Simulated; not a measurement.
## InSb: a vibration from a frozen displacement

Computed with an electronic-structure code, DFT PBE, scalar-relativistic, plane waves, PAW. Settings: plane waves to 420 eV, k-mesh 12×12×12 (Γ-centred), Gaussian smearing 0.15 eV. Spin–orbit coupling is left out, which matters for the heavy elements here. No spin polarisation. Energies are free energies at this smearing, counted from the undisturbed cell; pressure is positive in compression.

The undisturbed cell (as given, not relaxed at this level; it stands at 3.1 GPa):

```
In Sb
1.0
     0.00000    3.23910    3.23910
     3.23910    0.00000    3.23910
     3.23910    3.23910    0.00000
In Sb
1 1
Direct
  0.00000 0.00000 0.00000
  0.75000 0.75000 0.75000
```

Every In atom is moved by x along the Cartesian unit vector (-0.577, -0.577, -0.577); the cell and all other atoms stay fixed. The cell's volume is 67.97 Å³; the moved atoms weigh 114.818 u together and the others 121.760 u.

```csv
x (Å),ΔE (meV/cell),total force on the moved atoms along the move (eV/Å),pressure (GPa)
-0.2000,115.40,1.0249,3.6611
-0.1500,68.61,0.8400,3.4507
-0.1000,32.16,0.6099,3.2858
-0.0500,8.46,0.3298,3.1796
0.0000,0.00,0.0000,3.1416
0.0500,9.39,-0.3854,3.1845
0.1000,39.55,-0.8317,3.3236
0.1500,93.65,-1.3439,3.5767
0.1750,130.75,-1.6266,3.7521
0.2000,175.15,-1.9286,3.9635
```

Task: What frequency belongs to this motion?

Result: The force constant is k = −dF/dx = 7.152 eV/Å², from the parabola through x = -0.0500, 0 and 0.0500. In every cell the moved atoms swing against the rest, so the mass is μ = m₁m₂/(m₁ + m₂) = 59.094 u, and ν̃ = 521.5 cm⁻¹ × √(|k|/μ) = 181 cm⁻¹, at this cell's pressure of 3.1 GPa. To first order in x, and within 1 %, the force on every atom lies along the move and, within each of the two groups, in proportion to the atom's mass, so this is itself a mode at the zone centre of this cell.

Task: How far does the harmonic law reach?

Result: At x = -0.200 Å, kx²/2 = 143.03 meV against the computed 115.40 meV (-19.3 %): the well softens in this direction at large amplitude.

In a metal these slopes depend on the k mesh and the smearing.

Run times: 9 of the runs behind this (PBE single point; inputs of 2 atoms) took 15 to 20 s of wall time each (median 17 s), on one thread of Arm Neoverse V2 or Intel Xeon at 2.5 GHz (Skylake/Cascade Lake). Launch command: `dft run input.yaml --threads 1 --pin off --max-ram 2560MiB --backend cpu --events-out ev --progress --plain --runs-dir out`. The hosts were shared, so the times are rough. The program was a development build.
